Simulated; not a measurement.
Write the native input for the program that does the following.

```yaml
Task: single point
Functional: PBE
Potentials_or_basis: built-in PAW
Cutoff: "420 eV (not typed: the program's choice for these potentials)"
k_mesh: 9 × 9 × 9
Occupations: fermi-dirac, width 0.05 eV
Spin: collinear spin, ferromagnetic start
Starting_moments: "[7.0, 0.0, 0.0, 1.0, 1.0] μB"
```

The system is EuNi2As2.

```xyz
5
Lattice="-2.0437 2.0437 5.0634 2.0437 -2.0437 5.0634 2.0437 2.0437 -5.0634" Properties=species:S:1:pos:R:3 pbc="T T T"
Eu    0.0000    0.0000    0.0000
As    0.0000    0.0000    3.6922
As    0.0000    0.0000    6.4346
Ni    2.0437    0.0000    2.5317
Ni    0.0000    2.0437    2.5317
```

The cell is a database's computed one.

One way to write it, as run:

input.yaml

```yaml
crystal:
  lattice:
    - [-2.0437191904, 2.0437191904, 5.0633895075]
    - [2.0437191904, -2.0437191904, 5.0633895075]
    - [2.0437191904, 2.0437191904, -5.0633895075]
  atoms:
    - { symbol: Eu, position: [0.0, 0.0, 0.0], spin: 7.0 }
    - { symbol: As, position: [0.36459661, 0.36459661, 0.0] }
    - { symbol: As, position: [0.63540339, 0.63540339, 0.0] }
    - { symbol: Ni, position: [0.25, 0.75, 0.5], spin: 1.0 }
    - { symbol: Ni, position: [0.75, 0.25, 0.5], spin: 1.0 }
hamiltonian:
  xc: pbe
  pseudopotentials: { kind: paw }
magnetization:
  spin_polarized: true
kpoints:
  mp_grid: { grid: [9, 9, 9] }
scf:
  occupations: { method: fermi_dirac, width: 0.05 }
output:
  forces: true
  stress: true
  eigenvalues: true
```

Potentials or basis: built-in PAW.

The run is started by

```sh
$ dft run input.yaml --threads 2 --pin off --max-ram 5120MiB --backend cpu --events-out ev --progress --plain --runs-dir out
```

Results of the run:

```yaml
Pressure: 1.9 GPa
Largest_force: 0.310 eV/Å
Band_gap_on_the_k_mesh: none (metal or under the smearing width)
Net_moment: 6.82 μB per cell
Absolute_moment: 6.92 μB per cell
Site_moments: Eu +6.67; As -0.01; Ni -0.00 μB
```

Caveat: spin-orbit coupling is left out, which moves the levels of the heavy elements; without U or exact exchange the f levels are misplaced, which can close gaps and shift moments and volumes.

It took 30 s on 2 threads of AMD EPYC 7B13 (Zen 3), on a shared host, peak memory 0.85 GiB.
